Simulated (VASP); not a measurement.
Runs of VASP 6.6.1 on FeI2. The structure is trigonal, space group P-3m1 (No. 164). Conventional cell: a = 4.040 Å, b = 4.040 Å, c = 6.750 Å, α = 90.00°, β = 90.00°, γ = 120.00°. I (site symmetry 3m) has 3 Fe at 2.88 Å as nearest neighbours. Fe (site symmetry -3m) is surrounded by 6 I at 2.88 Å. 

| task | level | potentials or basis | spin | cell | k mesh | cutoff (eV) | gap on the mesh (eV) | pressure (GPa) | moment (μB) | relaxed volume (Å³/atom) |
| --- | --- | --- | --- | --- | --- | --- | --- | --- | --- | --- |
| relaxation of cell and atoms | LDA | VASP PAW LDA potentials, release 64 (I, Fe) | collinear, ferromagnetic start | relaxed | 8 × 8 × 4 | 600 | none | 0.0 | (b) | 27.71 |
| band structure | LDA | VASP PAW LDA potentials, release 64 (I, Fe) | collinear, ferromagnetic start, SOC | as given | 6 × 6 × 3 | 520 | - | - | (a) | - |
| band structure | LDA | VASP PAW LDA potentials, release 64 (I, Fe) | collinear, ferromagnetic start | as given | 8 × 8 × 4 | 520 | - | -5.4 | 4.00 | - |
| band structure | PBEsol | VASP PAW PBE potentials, release 64 (I, Fe) | collinear, ferromagnetic start | as given | 8 × 8 × 4 | 520 | - | - | 4.00 | - |
| relaxation of cell and atoms | PBEsol | VASP PAW PBE potentials, release 64 (I, Fe) | collinear, ferromagnetic start | relaxed | 8 × 8 × 4 | 600 | none | 0.0 | 4.00 | 30.12 |

Alike in all rows: smearing fermi-dirac 0.05 eV.

Problem. Estimate the missing entries.

Solution. (a) 3.97; (b) 3.81.

Caveats: semilocal functionals often make such compounds metallic where correlation or magnetic order opens a gap, which also shifts bond lengths (some runs); spin-orbit coupling is left out, which moves the levels of the heavy elements (some runs); the PAW data sets were made with another functional, which shifts forces and pressure a little (some runs); this functional lacks dispersion, which binds the layers, so the pressure and a relaxed spacing across them are unreliable (some runs); the volume moved by -13 % from the deposited cell, more than functionals usually miss (some runs).

A k mesh can miss the band edges, and rows without SOC leave out spin-orbit coupling on I.

A gap of «none» marks a metal or a gap under the smearing width.

Runs at the PBE level aren't shown here.

Wall times with 3 atoms in the input: PBEsol band structure, 2 min; LDA band structure, 3.6 min; LDA band structure with spin-orbit coupling, 7.6 min; LDA cell relaxation, 9 min; PBEsol cell relaxation, 9 min. They ran on one MPI rank of Intel Xeon 6975P-C (Granite Rapids). Launch command of the longest: `mpirun -np 1 vasp_std > vasp.out`. The times give a sense of scale, and aren't a controlled comparison. The hosts were shared with other jobs, which can slow a run.
